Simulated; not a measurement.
**What a change of settings does to a run on KYS2**

The cell is the one relaxed in the Materials Project (mp-1006888), not relaxed further here; entries there can be hypothetical.

First run: DFT, r2SCAN, PAW with the program's default frozen-core files, scalar-relativistic.

Command: `dft run input.yaml --threads 1 --pin off --max-ram 4096MiB --backend cpu --events-out ev --progress --plain --runs-dir out` The run took 56 s on 1 thread of Arm Neoverse V2, with other jobs on the host.

```yaml
crystal:
  lattice:
    - [2.0223385348, 1.1675976975, 7.31350573]
    - [-2.0223385348, 1.1675976975, 7.31350573]
    - [0.0, -2.3351953949, 7.31350573]
  atoms:
    - { symbol: K, position: [0.5, 0.5, 0.5] }
    - { symbol: "Y", position: [0.0, 0.0, 0.0] }
    - { symbol: S, position: [0.73422675, 0.73422675, 0.73422675] }
    - { symbol: S, position: [0.26577325, 0.26577325, 0.26577325] }
kpoints:
  mp_grid: { grid: [9, 9, 9] }
  band_path:
    path:
      - [0.0, 0.0, 0.0]
      - [0.5, 0.5, 0.5]
      - [0.8163413533, 0.1836586467, 0.5]
      - [0.5, -0.1836586467, 0.1836586467]
      - [0.5, 0.0, 0.0]
      - [0.0, 0.0, 0.0]
      - [0.3418293233, -0.3418293233, 0.0]
      - [0.6581706767, 0.0, 0.3418293233]
      - [0.5, 0.0, 0.5]
    npoints: 14
scf:
  occupations: { method: fermi_dirac, width: 0.01 }
hamiltonian:
  xc: r2scan
  pseudopotentials: { kind: paw }
output:
  forces: true
  stress: true
  eigenvalues: true
  efg: { contact_densities: true }
  populations: true
  bader: true
  dos: { projected: true, de: 0.2, e_range: [-14, 8] }
  write_density: true
  write_potential: true
  elf: true
  volumetric_format: npy
```

Result: converged; pressure -0.02 GPa; largest force 0.010 eV/Å; gap on the k mesh 2.78 eV (the mesh can miss the band edges); 6 SCF iterations.

The input is then changed:

```diff
@@ -25,7 +25,9 @@
 scf:
   occupations: { method: fermi_dirac, width: 0.01 }
+  mixing: { algorithm: msr1, beta: 0.05, ndim: 8 }
 hamiltonian:
   xc: r2scan
   pseudopotentials: { kind: paw }
+  hubbard: { sites: [{ species: "Y", l: d, u_eff: 6.0 }], double_counting: amf }
 output:
   forces: true
@@ -34,9 +36,5 @@
   efg: { contact_densities: true }
   populations: true
-  bader: true
-  dos: { projected: true, de: 0.2, e_range: [-14, 8] }
-  write_density: true
-  write_potential: true
-  elf: true
-  volumetric_format: npy
+basis:
+  ecutwfc: "250 eV"
```

**Question.** What does the second run give?

**Answer.** It converged; pressure -0.04 GPa; largest force 0.019 eV/Å; gap on the k mesh 3.15 eV (the mesh can miss the band edges); 8 SCF iterations.
